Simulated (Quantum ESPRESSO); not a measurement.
Wanted: the native input for a Quantum ESPRESSO 7.5 run.

```
Task                : band structure
Functional          : PBEsol
Potentials or basis : PseudoDojo 0.4.1 SR PBEsol standard
Cutoff              : 1143 eV
Density cutoff      : 4572 eV
k mesh              : 6 × 6 × 6
Occupations         : fermi-dirac, width 0.05 eV
Spin                : no spin polarisation
Mixing beta         : 0.5
Most SCF iterations : 120
SCF threshold       : 1e-09 Ry
```

Crystal: ZrPbO3.

```
Pb Zr O
1.0
     4.20893    0.00000    0.00000
     0.00000    4.20893    0.00000
     0.00000    0.00000    4.20893
Pb Zr O
1 1 3
Direct
  0.50000 0.50000 0.50000
  0.00000 0.00000 0.00000
  0.00000 0.50000 0.00000
  0.00000 0.00000 0.50000
  0.50000 0.00000 0.00000
```

The cell is a database's computed one.

These files were run (other wordings do the same):

pw.in

```
&CONTROL
  calculation = 'scf'
  prefix = 'pwscf'
  outdir = './tmp'
  pseudo_dir = './pseudo'
  tprnfor = .true.
  tstress = .true.
  disk_io = 'low'
/
&SYSTEM
  ibrav = 0
  nat = 5
  ntyp = 3
  ecutwfc = 84
  nbnd = 31
  occupations = 'smearing'
  smearing = 'fd'
  degauss = 0.00367493
/
&ELECTRONS
  conv_thr = 1d-09
  electron_maxstep = 120
  mixing_beta = 0.5
/
ATOMIC_SPECIES
Pb   207.2000 Pb.upf
Zr    91.2240 Zr.upf
O     15.9990 O.upf
CELL_PARAMETERS bohr
   7.9537306469    0.0000000000    0.0000000000
   0.0000000000    7.9537306469    0.0000000000
   0.0000000000    0.0000000000    7.9537306469
ATOMIC_POSITIONS bohr
Pb     3.9768653234    3.9768653234    3.9768653234
Zr     0.0000000000    0.0000000000    0.0000000000
O      0.0000000000    3.9768653234    0.0000000000
O      0.0000000000    0.0000000000    3.9768653234
O      3.9768653234    0.0000000000    0.0000000000
K_POINTS automatic
6 6 6 0 0 0
```

bands.in

```
&CONTROL
  calculation = 'bands'
  prefix = 'pwscf'
  outdir = './tmp'
  pseudo_dir = './pseudo'
  disk_io = 'low'
  verbosity = 'high'
/
&SYSTEM
  ibrav = 0
  nat = 5
  ntyp = 3
  ecutwfc = 84
  nbnd = 31
  occupations = 'smearing'
  smearing = 'fd'
  degauss = 0.00367493
/
&ELECTRONS
  conv_thr = 1d-08
  electron_maxstep = 120
  mixing_beta = 0.5
  diago_full_acc = .true.
  startingwfc = 'random'
/
ATOMIC_SPECIES
Pb   207.2000 Pb.upf
Zr    91.2240 Zr.upf
O     15.9990 O.upf
CELL_PARAMETERS bohr
   7.9537306469    0.0000000000    0.0000000000
   0.0000000000    7.9537306469    0.0000000000
   0.0000000000    0.0000000000    7.9537306469
ATOMIC_POSITIONS bohr
Pb     3.9768653234    3.9768653234    3.9768653234
Zr     0.0000000000    0.0000000000    0.0000000000
O      0.0000000000    3.9768653234    0.0000000000
O      0.0000000000    0.0000000000    3.9768653234
O      3.9768653234    0.0000000000    0.0000000000
K_POINTS crystal
60
 0.0000000000  0.0000000000  0.0000000000 1
 0.0000000000  0.0714285714  0.0000000000 1
 0.0000000000  0.1428571429  0.0000000000 1
 0.0000000000  0.2142857143  0.0000000000 1
 0.0000000000  0.2857142857  0.0000000000 1
 0.0000000000  0.3571428571  0.0000000000 1
 0.0000000000  0.4285714286  0.0000000000 1
 0.0000000000  0.5000000000  0.0000000000 1
 0.0714285714  0.5000000000  0.0000000000 1
 0.1428571429  0.5000000000  0.0000000000 1
 0.2142857143  0.5000000000  0.0000000000 1
 0.2857142857  0.5000000000  0.0000000000 1
 0.3571428571  0.5000000000  0.0000000000 1
 0.4285714286  0.5000000000  0.0000000000 1
 0.5000000000  0.5000000000  0.0000000000 1
 0.4545454545  0.4545454545  0.0000000000 1
 0.4090909091  0.4090909091  0.0000000000 1
 0.3636363636  0.3636363636  0.0000000000 1
 0.3181818182  0.3181818182  0.0000000000 1
 0.2727272727  0.2727272727  0.0000000000 1
 0.2272727273  0.2272727273  0.0000000000 1
 0.1818181818  0.1818181818  0.0000000000 1
 0.1363636364  0.1363636364  0.0000000000 1
 0.0909090909  0.0909090909  0.0000000000 1
 0.0454545455  0.0454545455  0.0000000000 1
 0.0000000000  0.0000000000  0.0000000000 1
 0.0357142857  0.0357142857  0.0357142857 1
 0.0714285714  0.0714285714  0.0714285714 1
 0.1071428571  0.1071428571  0.1071428571 1
 0.1428571429  0.1428571429  0.1428571429 1
 0.1785714286  0.1785714286  0.1785714286 1
 0.2142857143  0.2142857143  0.2142857143 1
 0.2500000000  0.2500000000  0.2500000000 1
 0.2857142857  0.2857142857  0.2857142857 1
 0.3214285714  0.3214285714  0.3214285714 1
 0.3571428571  0.3571428571  0.3571428571 1
 0.3928571429  0.3928571429  0.3928571429 1
 0.4285714286  0.4285714286  0.4285714286 1
 0.4642857143  0.4642857143  0.4642857143 1
 0.5000000000  0.5000000000  0.5000000000 1
 0.4545454545  0.5000000000  0.4545454545 1
 0.4090909091  0.5000000000  0.4090909091 1
 0.3636363636  0.5000000000  0.3636363636 1
 0.3181818182  0.5000000000  0.3181818182 1
 0.2727272727  0.5000000000  0.2727272727 1
 0.2272727273  0.5000000000  0.2272727273 1
 0.1818181818  0.5000000000  0.1818181818 1
 0.1363636364  0.5000000000  0.1363636364 1
 0.0909090909  0.5000000000  0.0909090909 1
 0.0454545455  0.5000000000  0.0454545455 1
 0.0000000000  0.5000000000  0.0000000000 1
 0.5000000000  0.5000000000  0.0000000000 1
 0.5000000000  0.5000000000  0.0625000000 1
 0.5000000000  0.5000000000  0.1250000000 1
 0.5000000000  0.5000000000  0.1875000000 1
 0.5000000000  0.5000000000  0.2500000000 1
 0.5000000000  0.5000000000  0.3125000000 1
 0.5000000000  0.5000000000  0.3750000000 1
 0.5000000000  0.5000000000  0.4375000000 1
 0.5000000000  0.5000000000  0.5000000000 1
```

Potentials or basis: PseudoDojo 0.4.1 SR PBEsol standard.

The run is started by

```bash
$ OMP_NUM_THREADS=1 mpirun -n 2 pw.x -nk 2 -in pw.in > pw.out
$ OMP_NUM_THREADS=1 mpirun -n 2 pw.x -nk 2 -in bands.in > bands.out
```

Results of the run:

```yaml
Pressure: -7.5 GPa
Band_gap_on_the_k_mesh: 2.20 eV, indirect (least direct gap 2.34 eV)
Band_gap_along_the_path: 2.20 eV, indirect (least direct gap 2.34 eV)
```

Caveat: spin-orbit coupling is left out, which as a rule narrows the gap of such compounds by several tenths of an eV.

It took 2.1 min on 2 MPI ranks on Intel(R) Xeon(R) Platinum 8259CL CPU @ 2.50GHz (Skylake/Cascade Lake) (shared host), peak memory 0.34 GiB a rank.
